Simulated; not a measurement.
**SnCl₂, one structure, two calculations**

Cell: an entry of the Crystallography Open Database (COD).

```
Sn Cl
1.0
     7.79300    0.00000    0.00000
     0.00000    4.43000    0.00000
     0.00000    0.00000    9.20700
Sn Cl
4 8
Direct
  0.23100 0.25000 0.92600
  0.76900 0.75000 0.07400
  0.73100 0.25000 0.57400
  0.26900 0.75000 0.42600
  0.02200 0.25000 0.15500
  0.97800 0.75000 0.84500
  0.52200 0.25000 0.34500
  0.47800 0.75000 0.65500
  0.64400 0.25000 0.92500
  0.35600 0.75000 0.07500
  0.14400 0.25000 0.57500
  0.85600 0.75000 0.42500
```

Atoms are numbered from 1 in the order listed; like atoms form one site, named after its first atom.

First run. Level of theory: DFT, PBE, plane waves and PAW, scalar-relativistic, 420 eV cutoff, Γ-centred 4×6×3 k-points, Fermi–Dirac smearing 0.01 eV.

```json
{"site": "Sn", "atom": "1", "V_zz (10²¹ V/m²)": "-6.80", "η": "0.83"}
{"site": "Cl5", "atom": "5", "V_zz (10²¹ V/m²)": "6.00", "η": "0.06"}
{"site": "Cl9", "atom": "9", "V_zz (10²¹ V/m²)": "-6.72", "η": "0.56"}
```

Second run. The same atoms and settings, except that the functional is r2SCAN and the cutoff is 500 eV.

Problem. What does the second run give?

Solution. 

```tsv
site	atom	V_zz	η	change of V_zz
Sn	1	-7.55	0.74	-0.75
Cl5	5	6.08	0.05	+0.08
Cl9	9	-6.78	0.59	-0.06
```

The largest change of V_zz is on Sn, from -6.80 to -7.55. In per cent, |V_zz| changes by +11 on Sn, +1 on Cl (all sites that start above 0.5). Isomer shifts (Sn against SnO₂, from the density at the nucleus and a line fitted to measured compounds for each functional; the lines scatter by about 0.1 mm/s, so smaller changes between functionals mean little): Sn 4.14 → 4.18 mm/s.

Without spin–orbit coupling (the program notes it for Sn) the gradients can shift by some per cent, and by up to a factor of two, as the program warns.
For the second run: The values hang on the deposited positions: relaxing the atoms moves V_zz on Sn from -7.55 to -9.33. With these PAW files V_zz is typically within 2 to 3 % of all-electron values, but misses above 10 % occur on Sn.

Timing: 3 timed runs behind this (inputs of 12 atoms) took 40 s to 5.3 min of wall time each, on one thread of Arm Neoverse V2. Launch command: `dft run input.yaml --threads 1 --pin off --max-ram 3072MiB --backend cpu --events-out ev --progress --plain --runs-dir out`. The hosts were shared with other jobs. The program was a development build.
